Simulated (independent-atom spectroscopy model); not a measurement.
## NaGe₆As₆: microprobe k-ratios

Material: NaGe₆As₆, density 4.678 g/cm³ (from a DFT-relaxed cell). k-ratios are calculated against notional pure-element standards by Monte Carlo with 8000 tracks; absorption is included, secondary fluorescence is not, and H to Be give no line.

Beam 20 keV at normal incidence, take-off angle 40°.

```
 line  mass share (%)  k-ratio  k / mass fraction  escaping fraction  mean depth (nm)
Na Kα             2.5   0.0194               0.77               0.49              650
Ge Lα            48.0    0.446               0.93               0.56              640
As Lα            49.5    0.228               0.46               0.29              640
```

Run: 0.77 s of CPU time on 1 thread of Intel(R) Xeon(R) Processor @ 2.60GHz (shared host), peak memory 0.87 GiB. The time includes the standards where they had not yet been cached.
